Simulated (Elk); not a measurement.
## YbBi2ClO4: Kohn–Sham core eigenvalues

```xyz
8
Lattice="3.8271 0.0000 0.0000 0.0000 3.8271 0.0000 0.0000 0.0000 8.8560" Properties=species:S:1:pos:R:3 pbc="T T T"
Yb    0.0000    0.0000    0.0000
Bi    1.9136    1.9136    6.3710
Bi    1.9136    1.9136    2.4850
Cl    0.0000    0.0000    4.4280
O     1.9136    0.0000    7.5010
O     0.0000    1.9136    7.5010
O     1.9136    0.0000    1.3550
O     0.0000    1.9136    1.3550
```

Atom numbers follow the list: Yb1, Bi2, Bi3, Cl4, O5, O6, O7, O8.

The geometry is COD entry 1526506, unchecked; take it as a test cell.

Semilocal functionals without a Hubbard term describe localised f shells poorly; where the shell is localised, the real material differs.

Level of theory: DFT, PBE, all-electron APW+lo, Dirac cores, scalar-relativistic bands (Elk 11.2.3 with local patches).

The runs use a Γ-centred 7×7×3 k mesh, Fermi–Dirac smearing of 0.0544 eV, R·Kmax = 7.5 on the mean sphere radius, lmax = 10, no spin polarisation; Elk's stock basis has no local orbital for empty d or f shells, so empty levels can lie too high; no run of a second program bears this one out, and levels, gaps and moments can depend on Elk's basis and start.

Levels are Kohn–Sham eigenvalues in eV below the Fermi level. Cores are solved by the Dirac equation on point nuclei, without Breit or QED terms; the bands are scalar-relativistic. These are initial-state values: measured binding energies are usually larger (except deep s levels of the heaviest atoms), while splittings and shifts carry over better.

Yb1 (sphere radius 2.77 bohr, 68.47 e inside): 1s 61167.0, 2s 10355.3, 2p1/2 9875.8, 2p3/2 8828.7, 3s 2333.0, 3p1/2 2121.7, 3p3/2 1899.41, 3d3/2 1540.26, 3d5/2 1491.72, 4s 457.57, 4p1/2 372.07, 4p3/2 321.67, 4d3/2 181.16, 4d5/2 171.96
Bi2 (sphere radius 2.53 bohr, 80.41 e inside): 1s 90518.2, 2s 16244.7, 2p1/2 15604.9, 2p3/2 13284.7, 3s 3917.0, 3p1/2 3628.5, 3p3/2 3109.0, 3d3/2 2637.5, 3d5/2 2527.3, 4s 895.27, 4p1/2 769.90, 4p3/2 641.87, 4d3/2 438.31, 4d5/2 414.42, 4f5/2 150.29, 4f7/2 144.80, 5s 152.45, 5p1/2 109.05, 5p3/2 84.42
Cl4 (sphere radius 2.20 bohr, 15.66 e inside): 1s 2743.7, 2s 245.40, 2p1/2 185.45, 2p3/2 183.76
O5 (sphere radius 1.61 bohr, 7.18 e inside): 1s 504.80

**Question.** What are the spin–orbit splittings of the core shells of Bi2?

**Answer.** 2p 2320.2 eV, 3p 519.5 eV, 3d 110.2 eV, 4p 128.0 eV, 4d 23.9 eV, 4f 5.5 eV, 5p 24.6 eV.

Run time: the Elk run behind this (8 atoms in its input) took 12 min on 2 threads (processor not recorded).
